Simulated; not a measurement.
## What a strained NbN layer does to its nuclei

Cell: a structure deposited in the COD, whose atoms a relaxation with PBE at fixed cell left in place.

```xyz
2
Lattice="0.0000 2.1945 2.1945 2.1945 0.0000 2.1945 2.1945 2.1945 0.0000" Properties=species:S:1:pos:R:3 pbc="T T T"
Nb    2.1945    2.1945    2.1945
N     0.0000    0.0000    0.0000
```

Atom numbers follow the list; atoms alike are taken as one site, whose name carries the number of the first.

All values are calculated (DFT, PBE, plane waves and PAW, scalar-relativistic, collinear spin, 420 eV cutoff, Γ-centred 18×18×18 k-points, Fermi–Dirac smearing 0.05 eV), not measured. Start moments as typed (μB): 2 on each Nb, none on the rest.

The cell is stretched along z (the third Cartesian axis of the run's cell), x and y held, and the ions relax again each time.

| strain along z (%) | Nb: V along z (10²¹ V/m²) | N: V along z (10²¹ V/m²) |
| --- | --- | --- |
| -3 | ? | ? |
| -2 | -3.82 | -0.77 |
| -1 | -1.85 | -0.38 |
| 0 | 0.00 | 0.00 |
| +1 | 1.74 | 0.37 |
| +2 | 3.38 | 0.73 |
| +3 | 4.91 | 1.06 |

Q: Estimate the row at -3 % from the others.

A: Nb: -5.90; N: -1.15. Worked for Nb: a straight line through the other 6 rows has a slope of 1.745 × 10²¹ V/m² per per cent of strain and gives -5.38 at -3 %, against -5.90 from the run; over all rows the step per per cent runs from 2.08 at the compressed end to 1.53 at the stretched end, so the response isn't a straight line. For ⁹³Nb that is −13 MHz of C_Q per per cent. Worked for N: a straight line through the other 6 rows has a slope of 0.367 × 10²¹ V/m² per per cent of strain and gives -1.12 at -3 %, against -1.15 from the run, so the response is nearly linear here. For ¹⁴N that is 0.18 MHz of C_Q per per cent. Without strain Nb and N sit on a cubic site without a gradient, so the whole gradient comes from the strain.

At this cell the PBE pressure is 7 GPa, so with PBE the cell would grow if it were relaxed. The start moments die out, and the run ends without spin.

Timing: 7 timed runs behind this (inputs of 2 atoms) took 10 to 32 s of wall time each (median 25 s), on one thread of Intel Xeon Platinum 8488C (Sapphire Rapids). Launch command: `dft run input.yaml --threads 1 --pin off --max-ram 3072MiB --backend cpu --events-out ev --progress --plain --runs-dir out`. The hosts were shared with other jobs. The program was a development build.
